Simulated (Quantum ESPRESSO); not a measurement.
# Mo2N (R-3m) in Quantum ESPRESSO: reference runs

Reference runs on Mo2N: the cell as given and a disturbed copy.

Program: Quantum ESPRESSO 7.5. These are calculated values, not measurements. Logs are shortened: lines on timing, memory, paths and dates and some standing lists are left out, and cuts for length are marked.

## Step 1: The structure

Symmetry: R-3m, No. 166, trigonal system. The conventional cell has a = 2.882 Å, b = 2.882 Å, c = 15.006 Å, α = 90.00°, β = 90.00°, γ = 120.00°. Around Mo (site symmetry 3m) lie 3 N at 2.15 Å. Around N (site symmetry -3m) lie 6 Mo at 2.15 Å.

The cell comes from a database or a generator and needn't be the stable form of this composition.

## Step 2: Single point, PBEsol

File pw.in:

```
&CONTROL
  calculation = 'scf'
  prefix = 'pwscf'
  outdir = './tmp'
  pseudo_dir = './pseudo'
  tprnfor = .true.
  tstress = .true.
  disk_io = 'low'
/
&SYSTEM
  ibrav = 0
  celldm(1) = 8
  nat = 3
  ntyp = 2
  ecutwfc = 45
  ecutrho = 360
  nbnd = 24
  occupations = 'smearing'
  smearing = 'fd'
  degauss = 0.00367493
/
&ELECTRONS
  conv_thr = 6d-10
  electron_maxstep = 120
  mixing_beta = 0.5
/
ATOMIC_SPECIES
Mo    95.9500 mo_pbesol_v1.uspp.F.UPF
N     14.0070 n_pbesol_v1.2.uspp.F.UPF
CELL_PARAMETERS alat
  0.3403352301258   0.1964926367201   1.1815739534031
 -0.3403352301258   0.1964926367201   1.1815739534031
  0.0000000000000  -0.3929852734638   1.1815739534031
ATOMIC_POSITIONS crystal
Mo     0.7571085200    0.7571085200    0.7571085200
Mo     0.2428914800    0.2428914800    0.2428914800
N      0.0000000000    0.0000000000    0.0000000000
K_POINTS automatic
11 11 11 0 0 0
```

File pp_density.in:

```
&INPUTPP
  prefix = 'pwscf'
  outdir = './tmp'
  filplot = 'density.dat'
  plot_num = 0
/
&PLOT
  nfile = 1
  filepp(1) = 'density.dat'
  iflag = 3
  output_format = 6
  fileout = 'density.cube'
/
```

File pp_potential.in:

```
&INPUTPP
  prefix = 'pwscf'
  outdir = './tmp'
  filplot = 'potential.dat'
  plot_num = 11
/
&PLOT
  nfile = 1
  filepp(1) = 'potential.dat'
  iflag = 3
  output_format = 6
  fileout = 'potential.cube'
/
```

Potentials or basis: GBRV 1.5 PBEsol.

Command:

```console
$ OMP_NUM_THREADS=1 mpirun -n 2 pw.x -nk 2 -in pw.in > pw.out
$ OMP_NUM_THREADS=1 mpirun -n 1 pp.x -in pp_density.in > pp_density.out
$ OMP_NUM_THREADS=1 mpirun -n 1 pp.x -in pp_potential.in > pp_potential.out
```

pw.out:

```text
This program is part of the open-source Quantum ESPRESSO suite
     for quantum simulation of materials; please cite
[... 13 lines left out ...]
     --------------------
     sticks:   dense  smooth     PW     G-vecs:    dense   smooth      PW
     Sum        1497     747    255                28029     9905    2021

     Using Slab Decomposition

     bravais-lattice index     =            0
     lattice parameter (alat)  =       8.0000  a.u.
     unit-cell volume          =     242.7366 (a.u.)^3
     number of atoms/cell      =            3
     number of atomic types    =            2
     number of electrons       =        33.00
     number of Kohn-Sham states=           24
     kinetic-energy cutoff     =      45.0000  Ry
     charge density cutoff     =     360.0000  Ry
     scf convergence threshold =      6.0E-10
     mixing beta               =       0.5000
     number of iterations used =            8  plain     mixing
     Exchange-correlation= SLA  PW   PSX  PSC
                           (   1   4  10   8   0   0   0)

     celldm(1)=   8.000000  celldm(2)=   0.000000  celldm(3)=   0.000000
     celldm(4)=   0.000000  celldm(5)=   0.000000  celldm(6)=   0.000000

     crystal axes: (cart. coord. in units of alat)
               a(1) = (   0.340335   0.196493   1.181574 )
               a(2) = (  -0.340335   0.196493   1.181574 )
               a(3) = (   0.000000  -0.392985   1.181574 )

     reciprocal axes: (cart. coord. in units 2 pi/alat)
               b(1) = (  1.469140  0.848208  0.282110 )
               b(2) = ( -1.469140  0.848208  0.282110 )
               b(3) = (  0.000000 -1.696416  0.282110 )

     PseudoPot. # 1 for Mo read from file:
     mo_pbesol_v1.uspp.F.UPF
     Pseudo is Ultrasoft + core correction, Zval = 14.0
     Generated by new atomic code, or converted to UPF format
     Using radial grid of  889 points,  6 beta functions with:
                l(1) =   0
                l(2) =   0
                l(3) =   1
                l(4) =   1
                l(5) =   2
                l(6) =   2
     Q(r) pseudized with  6 coefficients,  rinner =    1.000   1.000   1.000
                                                       1.000   1.000

     PseudoPot. # 2 for N  read from file:
     n_pbesol_v1.2.uspp.F.UPF
     Pseudo is Ultrasoft + core correction, Zval =  5.0
     Generated by new atomic code, or converted to UPF format
     Using radial grid of  729 points,  4 beta functions with:
                l(1) =   0
                l(2) =   0
                l(3) =   1
                l(4) =   1
     Q(r) pseudized with  8 coefficients,  rinner =    0.900   0.900   0.900

     atomic species   valence    mass     pseudopotential
     Mo               14.00    95.95000     Mo( 1.00)
     N                 5.00    14.00700     N ( 1.00)

     12 Sym. Ops., with inversion, found

   Cartesian axes

     site n.     atom                  positions (alat units)
         1        Mo     tau(   1) = (  -0.0000000  -0.0000000   2.6837391  )
         2        Mo     tau(   2) = (  -0.0000000  -0.0000000   0.8609827  )
         3        N      tau(   3) = (   0.0000000   0.0000000   0.0000000  )

     number of k points=   146  Fermi-Dirac smearing, width (Ry)=  0.0037

     Number of k-points >= 100: set verbosity='high' to print them.

     Dense  grid:    28029 G-vectors     FFT dimensions: (  64,  64,  64)

     Smooth grid:     9905 G-vectors     FFT dimensions: (  45,  45,  45)

     Initial potential from superposition of free atoms

     starting charge      32.9981, renormalised to      33.0000
     Starting wfcs are   30 randomized atomic wfcs

     Self-consistent Calculation

     iteration #  1     ecut=    45.00 Ry     beta= 0.50
     Davidson diagonalization with overlap
     ethr =  1.00E-02,  avg # of iterations =  2.1

     total energy              =    -298.72500832 Ry
     estimated scf accuracy    <       0.34170934 Ry

     iteration #  2     ecut=    45.00 Ry     beta= 0.50
     Davidson diagonalization with overlap
     ethr =  1.04E-03,  avg # of iterations =  2.1

     total energy              =    -298.77185913 Ry
     estimated scf accuracy    <       0.40559837 Ry

     iteration #  3     ecut=    45.00 Ry     beta= 0.50
     Davidson diagonalization with overlap
     ethr =  1.04E-03,  avg # of iterations =  2.0

     total energy              =    -298.85134152 Ry
     estimated scf accuracy    <       0.02404370 Ry

     iteration #  4     ecut=    45.00 Ry     beta= 0.50
     Davidson diagonalization with overlap
     ethr =  7.29E-05,  avg # of iterations =  2.3

     total energy              =    -298.85468903 Ry
     estimated scf accuracy    <       0.00082450 Ry

     iteration #  5     ecut=    45.00 Ry     beta= 0.50
     Davidson diagonalization with overlap
     ethr =  2.50E-06,  avg # of iterations =  3.6

     total energy              =    -298.85476296 Ry
     estimated scf accuracy    <       0.00011884 Ry

     iteration #  6     ecut=    45.00 Ry     beta= 0.50
     Davidson diagonalization with overlap
     ethr =  3.60E-07,  avg # of iterations =  2.0

     total energy              =    -298.85479172 Ry
     estimated scf accuracy    <       0.00001776 Ry

     iteration #  7     ecut=    45.00 Ry     beta= 0.50
     Davidson diagonalization with overlap
     ethr =  5.38E-08,  avg # of iterations =  2.0

     total energy              =    -298.85479517 Ry
     estimated scf accuracy    <       0.00000026 Ry

     iteration #  8     ecut=    45.00 Ry     beta= 0.50
     Davidson diagonalization with overlap
     ethr =  7.84E-10,  avg # of iterations =  2.9

     total energy              =    -298.85479528 Ry
     estimated scf accuracy    <       0.00000001 Ry

     iteration #  9     ecut=    45.00 Ry     beta= 0.50
     Davidson diagonalization with overlap
     ethr =  3.30E-11,  avg # of iterations =  2.8

     total energy              =    -298.85479528 Ry
     estimated scf accuracy    <          1.1E-09 Ry

     iteration # 10     ecut=    45.00 Ry     beta= 0.50
     Davidson diagonalization with overlap
     ethr =  3.32E-12,  avg # of iterations =  2.0

     End of self-consistent calculation

     Number of k-points >= 100: set verbosity='high' to print the bands.

     the Fermi energy is    20.8546 ev

!    total energy              =    -298.85479528 Ry
     estimated scf accuracy    <          3.0E-10 Ry
     smearing contrib. (-TS)   =      -0.00100013 Ry
     internal energy E=F+TS    =    -298.85379515 Ry

     The total energy is F=E-TS. E is the sum of the following terms:
     one-electron contribution =     -30.93512579 Ry
     hartree contribution      =      37.36711432 Ry
     xc contribution           =     -43.81814172 Ry
     ewald contribution        =    -261.46764196 Ry

     convergence has been achieved in  10 iterations

     Forces acting on atoms (cartesian axes, Ry/au):

     atom    1 type  1   force =     0.00000000    0.00000000   -0.01094025
     atom    2 type  1   force =     0.00000000   -0.00000000    0.01094025
     atom    3 type  2   force =    -0.00000000   -0.00000000   -0.00000000

     Total force =     0.015472     Total SCF correction =     0.000135

     Computing stress (Cartesian axis) and pressure

          total   stress  (Ry/bohr**3)                   (kbar)     P=      -78.06
  -0.00043022  -0.00000000  -0.00000000          -63.29       -0.00       -0.00
   0.00000000  -0.00043022  -0.00000000            0.00      -63.29       -0.00
  -0.00000000  -0.00000000  -0.00073157           -0.00       -0.00     -107.62

=------------------------------------------------------------------------------=
   JOB DONE.
=------------------------------------------------------------------------------=
```

Wall time 1.7 min (2 MPI ranks of Arm Neoverse V2, shared host); peak memory 0.28 GiB.

What came out:

- Free energy: -4066.1266 eV
- Pressure: -7.8 GPa
- Largest force: 0.281 eV/Å
- Band gap on the k mesh: none (metal or under the smearing width)

Forces in eV/Å, atoms in the order of the input:
```
Mo   0.000  0.000 -0.281
Mo   0.000  0.000  0.281
N    0.000  0.000  0.000
```

## Step 3: Single point, PBEsol (atoms moved at random, drawn with an rms of 0.05 Å)

File pw.in:

```
&CONTROL
  calculation = 'scf'
  prefix = 'pwscf'
  outdir = './tmp'
  pseudo_dir = './pseudo'
  tprnfor = .true.
  tstress = .true.
  disk_io = 'nowf'
/
&SYSTEM
  ibrav = 0
  nat = 3
  ntyp = 2
  ecutwfc = 45
  ecutrho = 360
  nbnd = 24
  occupations = 'smearing'
  smearing = 'fd'
  degauss = 0.00367493
/
&ELECTRONS
  conv_thr = 6d-10
  electron_maxstep = 120
  mixing_beta = 0.5
/
ATOMIC_SPECIES
Mo    95.9500 mo_pbesol_v1.uspp.F.UPF
N     14.0070 n_pbesol_v1.2.uspp.F.UPF
CELL_PARAMETERS angstrom
   1.4407811828    0.8318354037    5.0020960731
  -1.4407811828    0.8318354037    5.0020960731
   0.0000000000   -1.6636708075    5.0020960731
ATOMIC_POSITIONS crystal
Mo     0.7579900000    0.7575950000    0.7540630000
Mo     0.2366230000    0.2320500000    0.2611470000
N      0.0100840000   -0.0120030000    0.0055500000
K_POINTS automatic
11 11 11 0 0 0
```

Potentials or basis: GBRV 1.5 PBEsol.

Command:

```console
$ OMP_NUM_THREADS=1 mpirun -n 2 pw.x -nk 2 -in pw.in > pw.out
```

pw.out:

```text
This program is part of the open-source Quantum ESPRESSO suite
     for quantum simulation of materials; please cite
         "P. Giannozzi et al., J. Phys.:Condens. Matter 21 395502 (2009);
         "P. Giannozzi et al., J. Phys.:Condens. Matter 29 465901 (2017);
         "P. Giannozzi et al., J. Chem. Phys. 152 154105 (2020);
     in publications or presentations arising from this work. More details at

     K-points division:     npool     =       2
     Subspace diagonalization in iterative solution of the eigenvalue problem:
     a serial algorithm will be used

     G-vector sticks info
     --------------------
     sticks:   dense  smooth     PW     G-vecs:    dense   smooth      PW
     Sum        1497     747    255                28029     9905    2021

     Using Slab Decomposition

     bravais-lattice index     =            0
     lattice parameter (alat)  =       9.9617  a.u.
     unit-cell volume          =     242.7366 (a.u.)^3
     number of atoms/cell      =            3
     number of atomic types    =            2
     number of electrons       =        33.00
     number of Kohn-Sham states=           24
     kinetic-energy cutoff     =      45.0000  Ry
     charge density cutoff     =     360.0000  Ry
     scf convergence threshold =      6.0E-10
     mixing beta               =       0.5000
     number of iterations used =            8  plain     mixing
     Exchange-correlation= SLA  PW   PSX  PSC
                           (   1   4  10   8   0   0   0)

     celldm(1)=   9.961701  celldm(2)=   0.000000  celldm(3)=   0.000000
     celldm(4)=   0.000000  celldm(5)=   0.000000  celldm(6)=   0.000000

     crystal axes: (cart. coord. in units of alat)
               a(1) = (   0.273315   0.157798   0.948893 )
               a(2) = (  -0.273315   0.157798   0.948893 )
               a(3) = (   0.000000  -0.315597   0.948893 )

     reciprocal axes: (cart. coord. in units 2 pi/alat)
               b(1) = (  1.829391  1.056200  0.351286 )
               b(2) = ( -1.829391  1.056200  0.351286 )
               b(3) = (  0.000000 -2.112399  0.351286 )

     PseudoPot. # 1 for Mo read from file:
     mo_pbesol_v1.uspp.F.UPF
     Pseudo is Ultrasoft + core correction, Zval = 14.0
     Generated by new atomic code, or converted to UPF format
     Using radial grid of  889 points,  6 beta functions with:
                l(1) =   0
                l(2) =   0
                l(3) =   1
                l(4) =   1
                l(5) =   2
                l(6) =   2
     Q(r) pseudized with  6 coefficients,  rinner =    1.000   1.000   1.000
                                                       1.000   1.000

     PseudoPot. # 2 for N  read from file:
     n_pbesol_v1.2.uspp.F.UPF
     Pseudo is Ultrasoft + core correction, Zval =  5.0
     Generated by new atomic code, or converted to UPF format
     Using radial grid of  729 points,  4 beta functions with:
                l(1) =   0
                l(2) =   0
                l(3) =   1
                l(4) =   1
     Q(r) pseudized with  8 coefficients,  rinner =    0.900   0.900   0.900

     atomic species   valence    mass     pseudopotential
     Mo               14.00    95.95000     Mo( 1.00)
     N                 5.00    14.00700     N ( 1.00)

     No symmetry found

   Cartesian axes

     site n.     atom                  positions (alat units)
         1        Mo     tau(   1) = (   0.0001080   0.0011770   2.1536539  )
         2        Mo     tau(   2) = (   0.0012499  -0.0084613   0.6925213  )
         3        N      tau(   3) = (   0.0060367  -0.0020544   0.0034454  )

     number of k points=   666  Fermi-Dirac smearing, width (Ry)=  0.0037

     Number of k-points >= 100: set verbosity='high' to print them.

     Dense  grid:    28029 G-vectors     FFT dimensions: (  64,  64,  64)

     Smooth grid:     9905 G-vectors     FFT dimensions: (  45,  45,  45)

     Initial potential from superposition of free atoms

     starting charge      32.9981, renormalised to      33.0000
     Starting wfcs are   30 randomized atomic wfcs

     Self-consistent Calculation

     iteration #  1     ecut=    45.00 Ry     beta= 0.50
     Davidson diagonalization with overlap
     ethr =  1.00E-02,  avg # of iterations =  2.1

     total energy              =    -298.72158639 Ry
     estimated scf accuracy    <       0.34689029 Ry

     iteration #  2     ecut=    45.00 Ry     beta= 0.50
     Davidson diagonalization with overlap
     ethr =  1.05E-03,  avg # of iterations =  2.1

     total energy              =    -298.76884984 Ry
     estimated scf accuracy    <       0.41934134 Ry

     iteration #  3     ecut=    45.00 Ry     beta= 0.50
     Davidson diagonalization with overlap
     ethr =  1.05E-03,  avg # of iterations =  2.0

     total energy              =    -298.84622129 Ry
     estimated scf accuracy    <       0.03940563 Ry

     iteration #  4     ecut=    45.00 Ry     beta= 0.50
     Davidson diagonalization with overlap
     ethr =  1.19E-04,  avg # of iterations =  2.3

     total energy              =    -298.84842778 Ry
     estimated scf accuracy    <       0.06110014 Ry

     iteration #  5     ecut=    45.00 Ry     beta= 0.50
     Davidson diagonalization with overlap
     ethr =  1.19E-04,  avg # of iterations =  1.0

     total energy              =    -298.85413149 Ry
     estimated scf accuracy    <       0.00092747 Ry

     iteration #  6     ecut=    45.00 Ry     beta= 0.50
     Davidson diagonalization with overlap
     ethr =  2.81E-06,  avg # of iterations =  3.4

     total energy              =    -298.85421086 Ry
     estimated scf accuracy    <       0.00008535 Ry

     iteration #  7     ecut=    45.00 Ry     beta= 0.50
     Davidson diagonalization with overlap
     ethr =  2.59E-07,  avg # of iterations =  2.0

     total energy              =    -298.85423178 Ry
     estimated scf accuracy    <       0.00001063 Ry

     iteration #  8     ecut=    45.00 Ry     beta= 0.50
     Davidson diagonalization with overlap
     ethr =  3.22E-08,  avg # of iterations =  1.3

     total energy              =    -298.85423345 Ry
     estimated scf accuracy    <       0.00000008 Ry

     iteration #  9     ecut=    45.00 Ry     beta= 0.50
     Davidson diagonalization with overlap
     ethr =  2.52E-10,  avg # of iterations =  3.0

     total energy              =    -298.85423352 Ry
     estimated scf accuracy    <       0.00000005 Ry

     iteration # 10     ecut=    45.00 Ry     beta= 0.50
     Davidson diagonalization with overlap
     ethr =  1.62E-10,  avg # of iterations =  2.0

     total energy              =    -298.85423353 Ry
     estimated scf accuracy    <          2.5E-09 Ry

     iteration # 11     ecut=    45.00 Ry     beta= 0.50
     Davidson diagonalization with overlap
     ethr =  7.51E-12,  avg # of iterations =  2.0

     End of self-consistent calculation

     Number of k-points >= 100: set verbosity='high' to print the bands.

     the Fermi energy is    20.8764 ev

!    total energy              =    -298.85423353 Ry
     estimated scf accuracy    <          7.2E-11 Ry
     smearing contrib. (-TS)   =      -0.00100734 Ry
     internal energy E=F+TS    =    -298.85322619 Ry

     The total energy is F=E-TS. E is the sum of the following terms:
     one-electron contribution =     -31.23501880 Ry
     hartree contribution      =      37.51179141 Ry
     xc contribution           =     -43.82375160 Ry
     ewald contribution        =    -261.30624720 Ry

     convergence has been achieved in  11 iterations

     Forces acting on atoms (cartesian axes, Ry/au):

     atom    1 type  1   force =     0.00457790   -0.00495300    0.00474809
     atom    2 type  1   force =     0.00223711    0.00676166    0.00849721
     atom    3 type  2   force =    -0.00681501   -0.00180866   -0.01324530

     Total force =     0.020399     Total SCF correction =     0.000026

     Computing stress (Cartesian axis) and pressure

          total   stress  (Ry/bohr**3)                   (kbar)     P=      -72.86
  -0.00046348   0.00001640   0.00002005          -68.18        2.41        2.95
   0.00001640  -0.00033139  -0.00008205            2.41      -48.75      -12.07
   0.00002005  -0.00008205  -0.00069092            2.95      -12.07     -101.64

=------------------------------------------------------------------------------=
   JOB DONE.
=------------------------------------------------------------------------------=
```

Run time: 7.6 min. Hardware: 2 MPI ranks of Arm Neoverse V2, shared host; peak memory 0.52 GiB.

Results:

* Free energy: -4066.1190 eV
* Pressure: -7.3 GPa
* Largest force: 0.386 eV/Å
* Band gap on the k mesh: none (metal or under the smearing width)

Forces in eV/Å, atoms in the order of the input:
```
Mo   0.118 -0.127  0.122
Mo   0.058  0.174  0.218
N   -0.175 -0.047 -0.341
```
